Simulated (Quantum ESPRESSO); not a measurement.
## Ta2Se under changes of volume

One of the cells (18.665 Å³/atom); the others are scaled copies at fixed shape and fractional positions:

```
Ta Se
1.0
     3.37500    0.00000    0.00000
     0.00000    3.37500    0.00000
     0.00000    0.00000    9.83200
Ta Se
4 2
Direct
  0.00000 0.50000 0.92240
  0.50000 0.00000 0.07760
  0.00000 0.50000 0.24470
  0.50000 0.00000 0.75530
  0.00000 0.50000 0.63350
  0.50000 0.00000 0.36650
```

| Property | Result |
| --- | --- |
| Program | Quantum ESPRESSO 7.5 |
| Functional | PBEsol |
| Potentials or basis | GBRV 1.5 PBEsol |
| Cutoff | 762 eV |
| Density cutoff | 6095 eV |
| k mesh | 8 × 8 × 3 |
| Occupations | fermi-dirac, width 0.05 eV |
| Spin | no spin polarisation |

```csv
volume (Å³/atom),energy over the lowest point (meV/atom),pressure (GPa),largest force (eV/Å)
17.546,21.15,8.8,0.570
17.919,5.78,4.5,0.325
18.292,0.00,0.6,0.165
18.665,?,?,?
19.039,13.48,-6.1,0.297
19.412,31.09,-9.0,0.473
19.785,54.98,-11.5,0.634
```

Q: What does the run at 18.665 Å³/atom give?

A: Energy over the lowest point 2.86 meV/atom; pressure -3.0 GPa; largest force 0.183 eV/Å.

Worked out: A Birch-Murnaghan fit of order 3 (a polynomial in V^(-2/3)) to the other rows has its minimum at 18.35 Å³/atom with B0 = V·E''(V) = 179 GPa and B' = 4.2 at fixed shape and positions, which overstates the stiffness. It gives 2.84 meV/atom at 18.665 Å³/atom, against the run's 2.86, and -dE/dV = -2.9 GPa, against -3.0.

Energies are extrapolated to zero smearing.

Time and hardware: 7 timed runs behind this (PBEsol single point; inputs of 6 atoms) took 79 to 89 s of wall time each (median 83 s), on 2 MPI ranks of Arm Neoverse V2. Launch command: `OMP_NUM_THREADS=1 mpirun -n 2 pw.x -nk 2 -in pw.in > pw.out`. The hosts were shared with other jobs.
